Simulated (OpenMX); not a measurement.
Crystal: TiSi.

```
Ti Si
1.0
     1.81618   -2.11762    0.00000
     1.81618    2.11762    0.00000
     0.00000    0.00000    3.80393
Ti Si
1 1
Direct
  0.50000 0.50000 0.00000
  0.00000 0.00000 0.50000
```

The cell comes from a database or a generator and needn't be the stable form of this composition.

* Program: OpenMX 3.8.5
* Task: single point
* Functional: PBE
* Potentials or basis: OpenMX 2013 PBE set, Ti7.0-s3p2d2, Si7.0-s2p2d1, grid cutoff 400 Ry
* k mesh: 11 × 11 × 7
* Occupations: fermi-dirac, width 0.05 eV
* Spin: no spin polarisation

On this cell: pressure 1.1 GPa; largest force under 0.003 eV/Å; band gap on the k mesh none (metal or under the smearing width).

The same run follows on a disturbed copy (atoms moved at random, drawn with an rms of 0.05 Å):

```xyz
2
Lattice="1.8162 -2.1176 0.0000 1.8162 2.1176 0.0000 0.0000 0.0000 3.8039" Properties=species:S:1:pos:R:3 pbc="T T T"
Ti    1.8313    0.0195   -0.0248
Si    0.0205   -0.0064    1.8620
```

Problem. What does the disturbed cell give?

Solution. The energy (extrapolated to zero smearing) moves by +0.7 meV/atom; pressure 1.2 GPa; largest force 0.143 eV/Å; band gap on the k mesh none (metal or under the smearing width).

Forces in eV/Å, atoms in the order of the input:
```
Ti   0.031 -0.028 -0.137
Si  -0.033  0.029  0.135
```

Caveats: the basis of atomic orbitals isn't converged, which shifts pressures, moduli and gaps.

Run times: two timed runs behind this (PBE single point; inputs of 2 atoms) took 73 s of wall time each, on one thread of AMD EPYC 9R45 (Zen 5). Launch command: `openmx TiSi.dat -nt 1 > TiSi.std`. The hosts were shared with other jobs, which can slow a run.
